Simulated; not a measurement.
# CaNi3 (R-3m): single point with PBE

Aim: the single point of CaNi3 with PBE.

Everything below comes from runs of the program. Logs are shortened: lines on timing, memory, paths and dates and some standing lists are left out, and cuts for length are marked.

**1. The crystal as given**

The structure is trigonal, space group R-3m (No. 166). The conventional cell has a = 4.977 Å, b = 4.977 Å, c = 23.991 Å, α = 90.00°, β = 90.00°, γ = 120.00°. Around Ni (site symmetry -3m) lie 6 Ni at 2.50 Å. Around Ni (site symmetry 3m) lie 6 Ni at 2.41 to 2.43 Å. Ni (site symmetry m) is surrounded by 7 Ni at 2.41 to 2.50 Å. Ca (site symmetry -3m) is surrounded by 18 Ni at 2.87 to 3.16 Å. Ca (site symmetry 3m) is surrounded by 12 Ni at 2.87 to 3.05 Å and 3 Ca at 3.14 Å.

The cell is a database's computed one.

**2. Single point, PBE, collinear spin, ferromagnetic start**

File input.yaml:

```yaml
crystal:
  lattice:
    - [2.4885700697, 1.4367765996, 7.997061]
    - [-2.4885700697, 1.4367765996, 7.997061]
    - [0.0, -2.8735531992, 7.997061]
  atoms:
    - { symbol: Ni, position: [0.5, 0.5, 0.5], spin: 1.0 }
    - { symbol: Ni, position: [0.33253333, 0.33253333, 0.33253333], spin: 1.0 }
    - { symbol: Ni, position: [0.66746667, 0.66746667, 0.66746667], spin: 1.0 }
    - { symbol: Ni, position: [0.5801995, 0.082655, 0.5801995], spin: 1.0 }
    - { symbol: Ni, position: [0.5801995, 0.5801995, 0.082655], spin: 1.0 }
    - { symbol: Ni, position: [0.082655, 0.5801995, 0.5801995], spin: 1.0 }
    - { symbol: Ni, position: [0.4198005, 0.917345, 0.4198005], spin: 1.0 }
    - { symbol: Ni, position: [0.4198005, 0.4198005, 0.917345], spin: 1.0 }
    - { symbol: Ni, position: [0.917345, 0.4198005, 0.4198005], spin: 1.0 }
    - { symbol: Ca, position: [0.0, 0.0, 0.0] }
    - { symbol: Ca, position: [0.14030533, 0.14030533, 0.14030533] }
    - { symbol: Ca, position: [0.85969467, 0.85969467, 0.85969467] }
hamiltonian:
  xc: pbe
  pseudopotentials: { kind: paw }
magnetization:
  spin_polarized: true
kpoints:
  mp_grid: { grid: [6, 6, 6] }
scf:
  occupations: { method: fermi_dirac, width: 0.05 }
basis:
  ecutwfc: "500 eV"
output:
  forces: true
  stress: true
  eigenvalues: true
```

Potentials or basis: built-in PAW.

Run with:

```
$ dft run input.yaml --threads 2 --pin off --max-ram 5120MiB --backend cpu --events-out ev --progress --plain --runs-dir out
```

The log of the run:

```text
Warning: RAYON_NUM_THREADS=2 ignored (pool sized by the plan → 2); use --threads N
basis.fft_grid_basis auto: the FFT boxes are laid along the combinations [[1, 0, -1], [0, 1, -1], [0, 0, 1]] of the cell's own vectors, 4.977, 4.977 and 8.498 Å long. The dense box has 40×40×64 points. Along the cell's own vectors, as sized, it would have 64×64×64, 2.56 times as many. Of the 12 symmetry operations that the crystal satisfies within crystal.symmetry.tolerance (time reversal apart; of a slab, those that keep its plane) the dense box along the cell's own vectors carries 12, and the one as laid loses 8 of those. basis.fft_grid_basis: typed keeps the cell's own vectors: state it where this run's energies or levels are differenced outside the engine with another run's, or held beside a run that keeps those vectors.
Engine: dft, aarch64-unknown-linux-gnu
Pseudopotentials: kind: paw
Pseudopotential: Ni, paw, valence charge 18, recommended cutoff 420 eV (normal), Ni.paw
Pseudopotential: Ca, paw, valence charge 10, recommended cutoff 420 eV (normal), Ca.paw
Functional definition: PBE
  parameter kappa = 0.804
  parameter beta = 0.06672455060314922
  exchange = pbe_x(kappa = kappa, mu = beta*pi^2/3)
  correlation = pbe_c(beta = beta)
Crystal: 12 atoms, lattice volume = 171.562 Å³
Basis set: ecut = 500 eV, 4319 PW (Γ), FFT grids on a1−a3, a2−a3, a3, exchange–correlation on 80×80×128 points (8 copies of the dense FFT grid, shifted against one another)
Bands: 121, of which v1, the nominal top of the filled ones, is band 96 counted from 1 (95 counted from 0)
Symmetry: 12 space group operations
Space group: R-3m (ITA 166), of the structure as read, at distance tolerance 5.6e-5 Å
Magnetic group: BNS 166.97 (UNI 1327), of the structure as read, at distance tolerance 5.6e-5 Å
k-points: 32 of 216
Non-local potential: Ni, projectors of the file, l = 0: 3, l = 1: 2, l = 2: 3, l = 3: 1
Non-local potential: Ca, projectors of the file, l = 0: 3, l = 1: 2, l = 2: 2
PAW form: soft (Blöchl's): semilocal exchange-correlation on the pseudo side does not see the compensation charge
PAW one-centre angular grid: Ni, 590 points (default); XC on 64 Gauss nodes
PAW one-centre angular grid: Ca, 110 points (default); XC on 64 Gauss nodes
Initial density: superposition of atomic densities (chi_scale 0.1, normalization cell, long waves kept (reshape's long-wave potential 0.14 eV rms))
Starting moments: Σ|m| = 9 μB on 9 of 12 sites
Initial wavefunctions: pseudopotential atomic-orbital guess
Functional: x = pbe(κ = 0.804, μ = 0.2195149727645171), c = pbe(β = 0.06672455060314922)
SCF iter   1: F=—  HF=-58016.926758 eV  |F-HF|=—  |Δ(HF+E_count)|=         —  Δρ=1.11e-1 (↑1.11e-1 ↓9.50e-2)  dr2=7.70e1  dr2_m=1.50e0  M=6.295 μB ∫|m|=7.646 μB  β_m=0.30  ethr=3.10e-3  ⟨swp⟩=7.1  Hψ=34325  notcnv=0  defer=154
Mixer restart at iter 1: flushing history
preconditioner: auto → Kerker (q_TF=auto, 2.780 Å⁻¹)  [metal: Δε(μ)=0.001 eV  Ē_g=8.438 eV  σ=0.050 eV  W_gap=0.00  n_scr=60 (ndim 8)  ℏωp=30.3 eV  f_vac=0.000  D(μ)=16.99/eV (n_scr^D=220)]
spin=Collinear: Kerker preconditioning applied to the charge; magnetization (m = ρ↑ − ρ↓) channel mixes plain (no charge-response kernel on spin).
[... 17 lines left out ...]
SCF iter  19: F=-58010.062968 eV  HF=-58010.062968 eV  |F-HF|=2.73e-9  |Δ(HF+E_count)|=  9.17e-10  Δρ=8.94e-7 (↑5.40e-7 ↓8.94e-7)  dr2=2.92e-9  dr2_m=6.66e-11  M=2.356 μB ∫|m|=3.176 μB  ethr=9.89e-12  ⟨swp⟩=9.3  Hψ=39774  notcnv=0
SCF 1 converged in 19 iterations: F = -58010.062968 eV  dr2 = 2.92e-9
SCF converged after 19 iterations
Magnetization: 2.3558 μB (97.1779 up, 94.8221 down)
Absolute magnetization: 3.1791 μB (∫|ρ↑−ρ↓|, with the PAW one-centre terms)
Spin contamination: 0.0553 ħ² per cell (⟨S²⟩ above its minimum at these occupations)
Per-site moments (μB) at R_I (Å): [(0.1812671423214934, 1.032598550506753), (0.3645543605862818, 0.9924417119458595), (0.3645543605862817, 0.9924417119458592), (0.30579851714021994, 0.9924417119458592), (0.3057985171402202, 0.9924417119458592), (0.30579851714021966, 0.9924417119458592), (0.30579851714022005, 0.9924417119458595), (0.3057985171402201, 0.9924417119458601), (0.3057985171402197, 0.9924417119458595), (-0.02196349166796274, 1.185367134402261), (-0.029401414397609498, 1.1823847683570712), (-0.029401414397609404, 1.1823847683570716)]
Free energy (F): -58010.062968 eV
Harris-Foulkes:  -58010.062968 eV  (|F-HF|=2.73e-9)
Internal energy: -58009.979548 eV  (E = F + TS)
E sigma→0 (E₀):  -58010.021258 eV
Entropy (-TS):   -0.083420 eV (-6.952 meV/atom)
Fermi energy:    14.018022 eV
--- Per-component energies (eV) ---
  E_band       = -3376.934266
  E_kinetic    = 3395.241612
  E_local      = -40639.781012  (includes V_loc(G=0)·N_el)
  E_nonlocal   = 5926.300713
  E_hartree    = 17198.308035
  E_xc         = -1177.247842
  E_vxc        = -1500.633701  (∫ρ·V_xc dr)
  E_paw        = -17259.882608  (= ΣΔE_a)
  E_vpaw       = -4954.674236  (= ΣTr[D̂ρ^β])
  E_aug_tail   = 0.002084  (compensation charges beyond the density's cutoff)
  E_ewald      = -25452.920529
  E_smearing   = -0.083420  (= −TS)
  E_closure    = -0.000000  (closes the sum)
  Σ components = -58010.062968   (vs F -58010.062968, Δ=0.00e0)
--- Forces (eV/Å), atoms counted from 1 ---
  atom   1  Ni     0.00000000     0.00000000     0.00000000
  atom   2  Ni     0.00000000    -0.00000000    -0.02896702
  atom   3  Ni    -0.00000000     0.00000000     0.02896702
  atom   4  Ni     0.00766475    -0.00442525     0.00698157
  atom   5  Ni     0.00000000     0.00885049     0.00698157
  atom   6  Ni    -0.00766475    -0.00442525     0.00698157
  atom   7  Ni    -0.00766475     0.00442525    -0.00698157
  atom   8  Ni    -0.00000000    -0.00885049    -0.00698157
  atom   9  Ni     0.00766475     0.00442525    -0.00698157
  atom  10  Ca    -0.00000000     0.00000000     0.00000000
  atom  11  Ca    -0.00000000    -0.00000000     0.01554459
  atom  12  Ca     0.00000000     0.00000000    -0.01554459
  max |Σ_I F_I| component: 6.07e-18 eV/Å
--- Stress (GPa, compression-positive) ---
        2.263581      -0.000000      -0.000000
       -0.000000       2.263581       0.000000
       -0.000000       0.000000       3.488301
  P = ⅓ Tr σ = 2.6718 GPa (26.718 kbar)
--- Band table (eV; the first three rows and the last of 64) ---
  k-point 0 ↑: bands = ["-89.0525", "-89.0471", "-89.0302", "-89.0302", "-89.0302", "-89.0302", "-89.0107", "-89.0077", "-88.8250", "-49.7342", "-49.6963", "-49.6628", "-49.5922", "-49.5492", "-49.5492", "-49.5462", "-49.5462", "-49.4198", "-49.4185", "-49.4185", "-49.4151", "-49.4021", "-49.4021", "-49.3316", "-49.3070", "-49.3070", "-49.3067", "-49.3067", "-49.2721", "-49.2721", "-49.2716", "-49.2716", "-49.2582", "-49.2582", "-49.1517", "-49.1517", "-25.9330", "-25.8676", "-25.8232", "-7.1682", "-7.1682", "-7.1319", "-7.0235", "-6.9407", "-6.9407", "-6.8736", "-6.8503", "-6.8503", "6.6552", "8.5634", "9.6113", "10.2378", "10.2644", "10.6670", "10.6670", "10.7656", "10.7807", "10.7807", "11.1587", "11.2039", "11.2039", "11.4002", "11.4011", "11.4011", "11.5831", "11.5831", "11.7483", "11.7483", "12.0530", "12.3006", "12.3006", "12.3331", "12.3331", "12.4996", "12.5952", "12.5952", "12.6018", "12.8419", "12.9033", "12.9033", "13.0171", "13.0171", "13.1187", "13.1342", "13.1342", "13.1560", "13.2701", "13.2701", "13.3127", "13.3127", "13.4390", "13.4390", "13.7640", "13.7640", "13.9310", "13.9311", "14.8968", "14.9024", "15.0823", "15.4267", "15.4267", "15.6549", "15.6549", "15.7071", "15.7071", "15.8364", "15.8364", "16.8629", "16.8629", "17.2084", "19.5952", "19.9954", "19.9954", "20.4493", "20.9213", "20.9213", "21.2579", "21.2579", "21.6628", "21.7586", "21.7586"]
  k-point 1 ↑: bands = ["-89.0513", "-89.0461", "-89.0318", "-89.0312", "-89.0302", "-89.0302", "-89.0103", "-89.0077", "-88.8250", "-49.7289", "-49.6940", "-49.6579", "-49.5925", "-49.5544", "-49.5512", "-49.5481", "-49.5451", "-49.4218", "-49.4191", "-49.4184", "-49.4119", "-49.4020", "-49.4013", "-49.3324", "-49.3087", "-49.3079", "-49.3053", "-49.3046", "-49.2721", "-49.2721", "-49.2719", "-49.2716", "-49.2614", "-49.2610", "-49.1517", "-49.1517", "-25.9267", "-25.8674", "-25.8294", "-7.1948", "-7.1797", "-7.1032", "-7.0429", "-6.9439", "-6.9410", "-6.8673", "-6.8439", "-6.8399", "6.9047", "8.7050", "9.7917", "10.1853", "10.3345", "10.5826", "10.7147", "10.7965", "10.8651", "10.9106", "11.1943", "11.2228", "11.2697", "11.3135", "11.3816", "11.4129", "11.6445", "11.6543", "11.7560", "11.7713", "11.9798", "12.1822", "12.2673", "12.2691", "12.3304", "12.3904", "12.4287", "12.6075", "12.6401", "12.7671", "12.7890", "12.7968", "12.9453", "12.9985", "13.0598", "13.0836", "13.0926", "13.1381", "13.1692", "13.2637", "13.3261", "13.3502", "13.3794", "13.4342", "13.5706", "13.6841", "13.7147", "13.8450", "14.0050", "14.0519", "15.3077", "15.3607", "15.3728", "15.4707", "15.8093", "16.0708", "16.1519", "16.3601", "16.4970", "16.9219", "17.2539", "17.4935", "19.5608", "19.9145", "19.9611", "20.0991", "20.3565", "20.4278", "20.6848", "20.8071", "21.5440", "21.8574", "22.0446"]
  k-point 2 ↑: bands = ["-89.0482", "-89.0436", "-89.0355", "-89.0338", "-89.0302", "-89.0302", "-89.0094", "-89.0079", "-88.8250", "-49.7164", "-49.6919", "-49.6432", "-49.5931", "-49.5675", "-49.5625", "-49.5459", "-49.5430", "-49.4241", "-49.4193", "-49.4181", "-49.4088", "-49.4016", "-49.3992", "-49.3341", "-49.3118", "-49.3106", "-49.3007", "-49.2994", "-49.2738", "-49.2722", "-49.2716", "-49.2715", "-49.2689", "-49.2670", "-49.1517", "-49.1517", "-25.9108", "-25.8667", "-25.8454", "-7.2181", "-7.2008", "-7.0876", "-7.0694", "-6.9498", "-6.9416", "-6.8528", "-6.8334", "-6.8208", "7.5854", "9.1076", "9.7786", "10.0076", "10.5142", "10.7198", "10.8129", "10.8812", "11.0601", "11.0999", "11.1334", "11.1904", "11.2736", "11.4344", "11.4514", "11.5083", "11.6680", "11.7472", "11.7811", "11.8730", "11.8956", "11.9215", "11.9868", "12.1670", "12.1896", "12.2733", "12.3189", "12.3556", "12.5035", "12.5090", "12.5532", "12.5682", "12.6499", "12.7868", "12.8635", "12.9784", "13.0051", "13.0368", "13.1328", "13.1836", "13.1915", "13.2339", "13.2442", "13.3976", "13.4287", "13.4571", "13.4789", "13.5679", "13.8588", "14.0118", "15.1252", "15.3658", "15.5012", "15.6518", "15.6776", "16.0607", "16.7032", "17.0428", "17.0684", "17.0829", "17.4976", "18.1385", "19.0306", "19.2384", "19.5436", "19.7372", "20.0665", "20.1366", "20.3799", "20.5303", "21.4466", "22.1289", "22.3736"]
  k-point 31 ↓: bands = ["-88.6673", "-88.6658", "-88.6481", "-88.6481", "-88.6481", "-88.6481", "-88.5905", "-88.5609", "-88.5608", "-49.2837", "-49.2458", "-49.1788", "-49.1268", "-49.1268", "-49.1268", "-49.1268", "-49.1172", "-49.0795", "-49.0534", "-49.0534", "-49.0357", "-49.0357", "-49.0265", "-48.9993", "-48.9780", "-48.9780", "-48.9776", "-48.9776", "-48.9442", "-48.9442", "-48.9349", "-48.9349", "-48.8835", "-48.8835", "-48.8821", "-48.8821", "-25.9529", "-25.8895", "-25.8417", "-7.1939", "-7.1939", "-7.1681", "-7.0086", "-6.9550", "-6.9550", "-6.9202", "-6.8762", "-6.8762", "7.0623", "7.5347", "10.1536", "10.4106", "10.6087", "10.8811", "10.8811", "11.1283", "11.1283", "11.2604", "11.4130", "11.4891", "11.5541", "11.5541", "11.6620", "11.6620", "11.7467", "11.7467", "11.9760", "11.9760", "12.1181", "12.3603", "12.3603", "12.6420", "12.6420", "12.8010", "12.9859", "12.9859", "13.1272", "13.2247", "13.2247", "13.2285", "13.2614", "13.2614", "13.3689", "13.3769", "13.3913", "13.3913", "13.4269", "13.4269", "13.6855", "13.6855", "13.7866", "13.8115", "13.8115", "14.3126", "14.3126", "14.4175", "14.4178", "14.8426", "14.9652", "14.9652", "15.3226", "15.5346", "15.5346", "16.0305", "16.0305", "16.2469", "16.2469", "16.8752", "16.8752", "17.2027", "19.0660", "19.6952", "19.6952", "20.3544", "20.3544", "21.2248", "21.4891", "21.6503", "21.6503", "22.0759", "22.0759"]
```

Run time: 2.1 min. Hardware: 2 threads of Arm Neoverse V1, shared host; peak memory 1.5 GiB.

What came out:

| Property | Result |
| --- | --- |
| Free energy | -58010.0630 eV |
| Pressure | 2.7 GPa |
| Largest force | 0.029 eV/Å |
| Band gap on the k mesh | none (metal or under the smearing width) |
| Net moment | 2.36 μB per cell |
| Absolute moment | 3.18 μB per cell |
| Site moments | Ni +0.18, +0.36, +0.31; Ca -0.02, -0.03 μB |

Forces on the atoms (eV/Å):
```
Ni   0.000  0.000  0.000
Ni   0.000  0.000 -0.029
Ni   0.000  0.000  0.029
Ni   0.008 -0.004  0.007
Ni   0.000  0.009  0.007
Ni  -0.008 -0.004  0.007
Ni  -0.008  0.004 -0.007
Ni   0.000 -0.009 -0.007
Ni   0.008  0.004 -0.007
Ca   0.000  0.000  0.000
Ca   0.000  0.000  0.016
Ca   0.000  0.000 -0.016
```

Levels at points of the mesh, in eV from the Fermi level:
Spin up:
| k point | band 95 | band 96 | band 97 | band 98 | band 99 | band 100 |
| --- | --- | --- | --- | --- | --- | --- |
| (0.00, 0.00, 0.00) | -0.09 | -0.09 | 0.88 | 0.88 | 1.06 | 1.41 |
| (0.00, 0.00, -0.50) | -0.50 | -0.49 | -0.15 | 0.53 | 0.64 | 1.21 |
| (0.00, -0.50, -0.50) | -0.53 | -0.33 | -0.08 | 0.46 | 0.54 | 1.07 |
| (-0.50, -0.50, -0.50) | -0.11 | -0.09 | -0.09 | 0.84 | 0.96 | 0.96 |
Spin down:
```tsv
k point	band 91	band 92	band 93	band 94	band 95	band 96	band 97	band 98	band 99	band 100
(0.00, 0.00, 0.00)	-0.29	-0.29	0.16	0.16	0.40	0.40	0.86	0.91	1.17	1.53
(0.00, 0.00, -0.50)	-0.55	-0.47	-0.31	-0.29	-0.16	-0.11	0.30	0.70	0.86	1.25
(0.00, -0.50, -0.50)	-0.48	-0.47	-0.43	-0.26	-0.23	0.15	0.34	0.61	0.69	1.23
(-0.50, -0.50, -0.50)	-0.23	-0.21	-0.21	0.29	0.29	0.40	0.40	0.82	0.95	0.95
```
